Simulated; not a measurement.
**Calculated Mo-97 nuclear quadrupole resonance for Te4Mo3**

Cell: a measured structure from the Crystallography Open Database (COD).

Space group R-3:H (No. 148); a = 10.1790, c = 11.6740 Å, γ = 120.00°.

```csv
site,Wyckoff,site symmetry,x,y,z
Te1,6c,3.,0.0000,0.0000,0.2911
Te3,18f,1,0.2971,0.3353,0.5803
Mo,18f,1,0.5230,0.3507,0.4322
```

One atom of each set is listed; the run and its k-mesh use a cell of 14 atoms with edges of 7.05, 7.05, 7.05 Å.

Level of theory: DFT, PBE, plane waves and PAW (field gradients read without the response of the frozen cores, which leaves them typically 4 to 6 % off), scalar-relativistic, 420 eV cutoff, Γ-centred 5×5×5 k-points, Fermi–Dirac smearing 0.05 eV.

Mo-97: I = 5/2, Q = 255.0 mb (year-2017 value). Static lattice, zero field.

Problem. The simulated lines lie at 3.40, 6.23 MHz. What are |C_Q|, η and |V_zz| at Mo?

Solution. For I = 5/2 and η = 0 the lines are 3|C_Q|/20 and twice that; η pulls their ratio below 2. Here |C_Q| = 21.1 MHz, η = 0.27 and |V_zz| = 3.41 × 10²¹ V/m². The calculation gives V_zz positive; the lines don't show the sign. The site has 4 Mo at 2.70–2.79 Å, 5 Te at 2.72–2.82 Å.

With no gap above 0.1 eV, as in a metal, the gradients converge slowly in k; expect changes of a tenth or more on a denser mesh. Without spin–orbit coupling the gradients at and beside Te can be off by some per cent, at some sites by more.

Time and hardware: the run behind this (14 atoms in its input) took 24 s of wall time on one thread of AMD EPYC 9R45 (Zen 5), with a peak memory of 1.1 GiB. The command was `dft run input.yaml --threads 1 --pin off --max-ram 3072MiB --backend cpu --events-out ev --progress --plain --runs-dir out`. The host was shared with other jobs. The program was a development build.
